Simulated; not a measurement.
Crystal: CuNiAu.

```
Au Cu Ni
1.0
     2.74582    0.00000    0.00000
    -1.37291    2.37795    0.00000
     0.00000    0.00000    6.34098
Au Cu Ni
1 1 1
Direct
  0.33333 0.66667 0.99786
  0.00000 0.00000 0.35092
  0.66667 0.33333 0.65122
```

The cell comes from a database or a generator and needn't be the stable form of this composition.

Base run:

- Program: an electronic-structure code
- Functional: PBEsol
- Potentials or basis: built-in PAW
- Cutoff: 420 eV (not typed: the program's choice for these potentials)
- k mesh: 9 × 9 × 4
- Occupations: fermi-dirac, width 0.05 eV
- Spin: collinear spin, ferromagnetic start
- Starting moments: [0.0, 0.6, 1.0] μB
- Fixed moment: 1.6 μB

Its results: pressure -4.3 GPa; net moment 1.60 μB per cell; largest force 0.043 eV/Å.

The run is repeated on the same cell with these changes: k mesh from 9 × 9 × 4 to 11 × 11 × 4; fixed moment from 1.6 μB to none. What comes out?

Pressure -7.2 GPa; net moment 0.00 μB per cell; largest force 0.041 eV/Å.

Caveats: the PAW data sets come from PBE, with cores solved anew for the run's functional, which leaves a small shift of forces and pressure; the total moment is fixed, so each spin has its own Fermi level (some runs); the thresholds are loose for stress (some runs); the starting moments weren't kept (some runs).

Time and hardware: of two timed runs behind this (PBEsol single point; inputs of 3 atoms), the shorter needed 19 s of wall time and the longer 54 s, on 2 threads of Intel Xeon at 2.5 GHz (Skylake/Cascade Lake). The hosts were shared, so the times are rough. The program was a development build.
